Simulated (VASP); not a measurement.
# AgO (C2/c) in VASP: notebook

The runs below take AgO through relaxation of cell and atoms, with PBEsol, LDA, PBE.

Everything below comes from runs of VASP 6.6.1. Logs are shortened: lines on timing, memory, paths and dates and some standing lists are left out, and cuts for length are marked.

**1. The structure**

The structure is monoclinic, space group C2/c (No. 15). The conventional cell has a = 4.751 Å, b = 4.357 Å, c = 5.576 Å, α = 90.00°, β = 90.65°, γ = 90.00°. Around Ag (site symmetry -1) lie 4 O at 2.13 Å. O (site symmetry 2) has 4 Ag at 2.13 Å as nearest neighbours.

The cell comes from a database or a generator and needn't be the stable form of this composition.

**2. Relaxation of cell and atoms, PBEsol**

File INCAR:

```
PREC = Accurate
ENCUT = 600
EDIFF = 1E-7
ISMEAR = 0
SIGMA = 0.1
LREAL = F
LASPH = T
NELM = 100
ALGO = Normal
ISIF = 3
LWAVE = F
LCHARG = F
GGA = PS
IBRION = 2
NSW = 90
EDIFFG = -0.005
```

File KPOINTS:

```
regular mesh
0
Gamma
  14 14 8
```

File POSCAR:

```
AgO
1.0
    2.3755907500     -2.1783877000      0.0000000000
    2.3755907500      2.1783877000      0.0000000000
   -0.0628070800      0.0000000000      5.5756648500
Ag O
2 2
Direct
    0.0000000000      0.5000000000      0.5000000000
    0.5000000000      0.0000000000      0.0000000000
    0.0035848100      0.9964151900      0.2500000000
    0.9964151900      0.0035848100      0.7500000000
```

Potentials or basis: VASP PAW PBE potentials, release 64 (Ag, O).

On the command line:

```sh
$ cat potpaw_PBE.64/Ag/POTCAR potpaw_PBE.64/O/POTCAR > POTCAR
$ mpirun -np 1 vasp_std > vasp.out
```

OUTCAR:

```text
PREC = Accurate
   ENCUT = 600
   EDIFF = 1E-7
   ISMEAR = 0
   LREAL = F
   LASPH = T
   NELM = 100
   ISIF = 3
   GGA = PS
   IBRION = 2
   NSW = 90
   EDIFFG = -0.005

 ion  position               nearest neighbor table
   1  0.000  0.500  0.500-   4 2.13   3 2.13   4 2.13   3 2.13   2 3.54   2 3.54   2 3.54   2 3.54

   2  0.500  0.000  0.000-   3 2.13   4 2.13   4 2.13   3 2.13   1 3.54   1 3.54   1 3.54   1 3.54

   3  0.004  0.996  0.250-   1 2.13   2 2.13   2 2.13   1 2.13
   4  0.996  0.004  0.750-   2 2.13   1 2.13   2 2.13   1 2.13

  LATTYP: Found a base centered monoclinic cell.
 ALAT       =     4.7511815000
 B/A-ratio  =     0.9169877850
 C/A-ratio  =     1.1736067300
 COS(beta)  =    -0.0112637860

  Lattice vectors:

 A1 = (   2.3755907500,  -2.1783877000,   0.0000000000)
 A2 = (   2.3755907500,   2.1783877000,   0.0000000000)
 A3 = (  -0.0628070800,   0.0000000000,   5.5756648500)

Analysis of symmetry for initial positions (statically):
=====================================================================
 Subroutine PRICEL returns:
 Original cell was already a primitive cell.

 Routine SETGRP: Setting up the symmetry group for a
 base centered monoclinic supercell.

 Subroutine GETGRP returns: Found  4 space group operations
 (whereof  2 operations were pure point group operations)
 out of a pool of  4 trial point group operations.

The static configuration has the point symmetry S_2 .
 The point group associated with its full space group is C_2h.

Analysis of symmetry for dynamics (positions and initial velocities):
=====================================================================
 Subroutine PRICEL returns:
 Original cell was already a primitive cell.

 Routine SETGRP: Setting up the symmetry group for a
 base centered monoclinic supercell.

 Subroutine GETGRP returns: Found  4 space group operations
 (whereof  2 operations were pure point group operations)
 out of a pool of  4 trial point group operations.

The dynamic configuration has the point symmetry S_2 .
 The point group associated with its full space group is C_2h.

 Subroutine INISYM returns: Found  4 space group operations
 (whereof  2 operations are pure point group operations),
 and found     1 'primitive' translations

----------------------------------------------------------------------------------------

                                     Primitive cell

  volume of cell :      57.7077

  direct lattice vectors                    reciprocal lattice vectors
     2.375590750 -2.178387700  0.000000000     0.210473963 -0.229527554  0.002370884
     2.375590750  2.178387700  0.000000000     0.210473963  0.229527554  0.002370884
    -0.062807080  0.000000000  5.575664850     0.000000000  0.000000000  0.179350809

  length of vectors
     3.223166825  3.223166825  5.576018584     0.311428657  0.311428657  0.179350809

  position of ions in fractional coordinates (direct lattice)
     0.000000000  0.500000000  0.500000000
     0.500000000  0.000000000  0.000000000
     0.003584810  0.996415190  0.250000000
     0.996415190  0.003584810  0.750000000

  ion indices of the primitive-cell ions
   primitive index   ion index
                 1           1
                 2           2
                 3           3
                 4           4

----------------------------------------------------------------------------------------

 KPOINTS: regular mesh

Automatic generation of k-mesh.
 Grid dimensions read from file:
 generate k-points for:   14   14    8

 Generating k-lattice:

  Cartesian coordinates                     Fractional coordinates (reciprocal lattice)
     0.015033855 -0.016394825  0.000169349     0.071428571  0.000000000  0.000000000
     0.015033855  0.016394825  0.000169349     0.000000000  0.071428571  0.000000000
     0.000000000  0.000000000  0.022418851     0.000000000  0.000000000  0.125000000

  Length of vectors
     0.022244904  0.022244904  0.022418851

  Shift w.r.t. Gamma in fractional coordinates (k-lattice)
     0.000000000  0.000000000  0.000000000

 Subroutine IBZKPT returns following result:
 ===========================================

 Found    429 irreducible k-points:

 Following reciprocal coordinates:
            Coordinates               Weight
  0.000000  0.000000  0.000000      1.000000
  0.071429  0.000000  0.000000      4.000000
  0.142857  0.000000  0.000000      4.000000
  0.214286 -0.000000  0.000000      4.000000
  0.285714 -0.000000  0.000000      4.000000
  0.357143 -0.000000  0.000000      4.000000
[... 16 lines left out ...]
  0.214286  0.142857  0.000000      4.000000
  0.285714  0.142857  0.000000      4.000000
 [... further k-points ...]
   k-points           NKPTS =    429   k-points in BZ     NKDIM =    429   number of bands    NBANDS=     21
   number of dos      NEDOS =    301   number of ions     NIONS =      4
   total plane-waves  NPLWV =  37632
   dimension x,y,z NGX =    28 NGY =   28 NGZ =   48
   dimension x,y,z NGXF=    56 NGYF=   56 NGZF=   96
   ions per type =               2   2
   NGX,Y,Z   is equivalent  to a cutoff of  14.44, 14.44, 14.31 a.u.
   NGXF,Y,Z  is equivalent  to a cutoff of  28.88, 28.88, 28.62 a.u.
 SYSTEM =  unknown system
   PREC   = accura    normal or accurate (medium, high low for compatibility)
   ISTART =      0    job   : 0-new  1-cont  2-samecut
   ICHARG =      2    charge: 1-file 2-atom 10-const
   ISPIN  =      1    spin polarized calculation?
   LNONCOLLINEAR =      F non collinear calculations
   LSORBIT =      F    spin-orbit coupling
   LASPH  =      T    aspherical Exc in radial PAW
   ENCUT  =  600.0 eV  44.10 Ry    6.64 a.u.   6.44  6.44 11.14*2*pi/ulx,y,z
   NELM   =    100;   NELMIN=  2; NELMDL= -5     # of ELM steps
   EDIFF  = 0.1E-06   stopping-criterion for ELM
   LREAL  =      F    real-space projection
   EDIFFG = -.5E-02   stopping-criterion for IOM
   NSW    =     90    number of steps for IOM
   IBRION =      2    ionic relax: 0-MD 1-quasi-New 2-CG
   NFREE  =      1    steps in history (QN), initial steepest desc. (CG)
   ISIF   =      3    stress and relaxation
   ISYM   =      2    0-nonsym 1-usesym 2-fastsym
   POTIM  = 0.5000    time-step for ionic-motion
   TEBEG  =    0.0;   TEEND  =   0.0 temperature during run
   PSTRESS=    0.0 pullay stress
   NELECT =      34.0000    total number of electrons
   NUPDOWN=      -1.0000    fix difference up-down
   EMIN   =  10.00;   EMAX   =-10.00  energy-range for DOS
   EFERMI =   0.00;   METHOD = LEGACY
   ISMEAR =     0;   SIGMA  =   0.10  broadening in eV -4-tet -1-fermi 0-gaus
   EFERMI_NEDOS =   21; number of points for ismear=-14 and -15
   IALGO  =     38    algorithm
   IMIX   =      4    mixing-type and parameters
     AMIX     =   0.40;   BMIX     =  1.00
     AMIX_MAG =   1.60;   BMIX_MAG =  1.00
  volume/ion in A,a.u.               =      14.43        97.36
  Fermi-wavevector in a.u.,A,eV,Ry     =   1.372429  2.593515 25.627420  1.883562
  Thomas-Fermi vector in A             =   2.498037
   LORBIT       =      0    0 simple, 1 ext, 2 COOP (PROOUT), +10 PAW based schemes
   GGA     = PS    functional components
   LHFCALC =     F    Hartree Fock is set to
   AEXX    =    0.0000 exact exchange contribution
   IVDW    =     0    specifies the selected vdW correction
   LEPSILON=     F    determine dielectric tensor
   LRPA    =     F    only Hartree local field effects (RPA)
 conjugate gradient relaxation of ions
 non-spin polarized calculation
 Gauss-broadening in eV      SIGMA  =   0.10
  energy-cutoff  :      600.00
  volume of cell :       57.71
 maximum number of plane-waves:      1950
 NGX is ok and might be reduce to    28
   NGX = 13   NGY = 13   NGZ = 23

--------------------------------------- Ionic step        1  -------------------------------------------

 number of electron      33.9999998 magnetization

 Free energy of the ion-electron system (eV)
  ---------------------------------------------------
  ext. energy  EPLUGINS =         0.00000000
  ---------------------------------------------------
  free energy    TOTEN  =       -17.54322203 eV

  energy without entropy =      -17.53260921  energy(sigma->0) =      -17.53791562

------------------------ aborting loop because EDIFF is reached ----------------------------------------

  FORCE on cell =-STRESS in cart. coord.  units (eV):
  Direction    XX          YY          ZZ          XY          YZ          ZX
  --------------------------------------------------------------------------------------
  -------------------------------------------------------------------------------------
  Total       -0.7707178     -0.5378668     -1.3072333      0.0000000      0.0000000      0.0223359
  in kB      -21.3979673    -14.9331643    -36.2936147      0.0000000      0.0000000      0.6201280
  external PRESSURE =     -24.2082488 kB  Pullay stress =       0.0000000 kB
[... 95 lines left out ...]
  FREE ENERGIE OF THE ION-ELECTRON SYSTEM (eV)
  ---------------------------------------------------
  free  energy   TOTEN  =       -17.5530395529 eV

  energy  without entropy=      -17.5425647214  energy(sigma->0) =      -17.54780214

[... ionic steps 4 to 22 ...]

--------------------------------------- Ionic step       23  -------------------------------------------

 number of electron      33.9999987 magnetization

------------------------ aborting loop because EDIFF is reached ----------------------------------------

  FORCE on cell =-STRESS in cart. coord.  units (eV):
  Direction    XX          YY          ZZ          XY          YZ          ZX
  --------------------------------------------------------------------------------------
  -------------------------------------------------------------------------------------
  Total       -0.0035223     -0.0102576     -0.0256351      0.0000000      0.0000000     -0.0091966
  in kB       -0.0989868     -0.2882685     -0.7204205      0.0000000      0.0000000     -0.2584498
  external PRESSURE =      -0.3692253 kB  Pullay stress =       0.0000000 kB
[... 61 lines left out ...]
  energy  without entropy=      -17.5481554628  energy(sigma->0) =      -17.55300401

--------------------------------------- Ionic step       25  -------------------------------------------

 number of electron      33.9999987 magnetization

 Free energy of the ion-electron system (eV)
  ---------------------------------------------------
  ext. energy  EPLUGINS =         0.00000000
  ---------------------------------------------------
  free energy    TOTEN  =       -17.55785306 eV

  energy without entropy =      -17.54815010  energy(sigma->0) =      -17.55300158

 E-fermi :   5.0510     XC(G=0): -11.1979

 val. band max:        5.0492348676   @ k =  -0.2857  -0.4286   0.3750
 cond. band min:       5.0525275270   @ k =   0.5000  -0.0000   0.1250
 fundamental gap:      0.0032926594
 Fermi energy:         5.0510195144

 k-point     1 :       0.0000    0.0000    0.0000
  band No.  band energies     occupation
      1     -13.9209      2.00000
      2     -12.8958      2.00000
      3      -2.8260      2.00000
      4      -1.4090      2.00000
      5      -1.4023      2.00000
      6       0.1857      2.00000
[... 550 lines left out ...]
      5      -0.8843      2.00000
      6      -0.7528      2.00000
[... 13 lines left out ...]
     20      10.6740      0.00000
     21      12.5444      0.00000

 [... further k-points ...]

------------------------ aborting loop because EDIFF is reached ----------------------------------------

  FORCE on cell =-STRESS in cart. coord.  units (eV):
  Direction    XX          YY          ZZ          XY          YZ          ZX
  --------------------------------------------------------------------------------------
  -------------------------------------------------------------------------------------
  Total        0.0134509      0.0070281      0.0079857      0.0000000      0.0000000     -0.0030404
  in kB        0.3781281      0.1975711      0.2244908      0.0000000      0.0000000     -0.0854711
  external PRESSURE =       0.2667300 kB  Pullay stress =       0.0000000 kB
[... 19 lines left out ...]
  FREE ENERGIE OF THE ION-ELECTRON SYSTEM (eV)
  ---------------------------------------------------
  free  energy   TOTEN  =       -17.5578530609 eV

  energy  without entropy=      -17.5481500980  energy(sigma->0) =      -17.55300158

 reached required accuracy - stopping structural energy minimisation
```

Wall time 58 min (1 thread of Intel Xeon 6975P-C (Granite Rapids), shared host); peak memory 0.71 GiB.

Results:

```
Free energy                            : -17.5579 eV
Relaxed volume                         : 14.25 Å³/atom
Relaxed cell                           : a = 3.227 Å, b = 3.227 Å, c = 5.472 Å, α = 90.13°, β = 90.13°, γ = 90.15°
Space group after relaxing (to 0.05 Å) : P4_2/mmc (No. 131)
Energy gained by relaxing              : 3.7 meV/atom
Ionic steps                            : 25
Pressure after relaxing                : 0.0 GPa
Largest force after relaxing           : 0.003 eV/Å
Band gap on the k mesh                 : none (metal or under the smearing width)
```

Forces on the atoms (eV/Å):
```
Ag   0.000  0.000  0.000
Ag   0.000  0.000  0.000
O    0.000  0.003  0.000
O    0.000 -0.003  0.000
```

Step by step:
```tsv
step	energy change (eV)	largest force (eV/Å)	pressure (GPa)	volume (Å³)
1	0.0000	0.0073	-2.42	57.71
2	-0.0058	0.0014	1.89	55.90
3	-0.0098	0.0036	0.11	56.59
4	-0.0098	0.0036	0.20	56.57
5	-0.0105	0.0043	0.17	56.62
6	-0.0117	0.0065	0.10	56.78
7	-0.0118	0.0076	0.06	56.86
8	-0.0120	0.0041	-0.14	56.96
9	-0.0122	0.0000	-0.38	57.07
10	-0.0122	0.0007	-0.37	57.07
11	-0.0125	0.0025	-0.33	57.06
12	-0.0128	0.0062	-0.27	57.04
13	-0.0135	0.0139	-0.13	57.00
14	-0.0141	0.0297	0.12	56.90
15	-0.0141	0.0337	0.19	56.88
16	-0.0144	0.0180	-0.02	56.97
17	-0.0145	0.0084	-0.14	57.03
18	-0.0146	0.0040	0.05	56.95
19	-0.0146	0.0032	0.05	56.96
20	-0.0146	0.0042	0.00	56.98
21	-0.0146	0.0047	-0.01	56.99
22	-0.0146	0.0058	-0.06	57.02
23	-0.0146	0.0055	-0.04	57.01
24	-0.0146	0.0025	0.05	56.99
25	-0.0146	0.0031	0.03	56.99
```

Final structure:
```
Ag O
1.0
     2.27904   -2.28498    0.00892
     2.27904    2.28498    0.00892
    -0.03920    0.00000    5.47203
Ag O
2 2
Direct
  0.00000 0.50000 0.50000
  0.50000 0.00000 0.00000
  0.00105 0.99895 0.25000
  0.99895 0.00105 0.75000
```

Levels at points of the mesh, in eV from the Fermi level:
```
           k point  band 13  band 14  band 15  band 16  band 17  band 18  band 19  band 20  band 21
(0.00, 0.00, 0.00)    -3.37    -3.37    -2.47    -2.10     0.73     0.77     0.78     4.94     6.87
(0.50, 0.00, 0.00)    -3.18    -2.39    -2.01    -1.91     0.06     0.52     3.90     5.07     5.28
(0.50, 0.50, 0.00)    -3.41    -3.41    -2.36    -1.51    -1.51     1.08     2.28     7.06     9.31
(0.00, 0.00, 0.50)    -2.74    -2.74    -2.02    -2.02     0.21     0.21     2.91     2.91    10.79
(0.50, 0.00, 0.50)    -3.43    -2.97    -2.72    -2.59    -0.24     0.81     3.83     5.46     6.62
(0.50, 0.50, 0.50)    -2.30    -2.30    -1.87    -1.87    -0.69    -0.69     4.19     4.19     9.36
```

Caveat: the PAW data sets were made with another functional, which shifts forces and pressure a little.

(Part 1 of 2 ends here.)
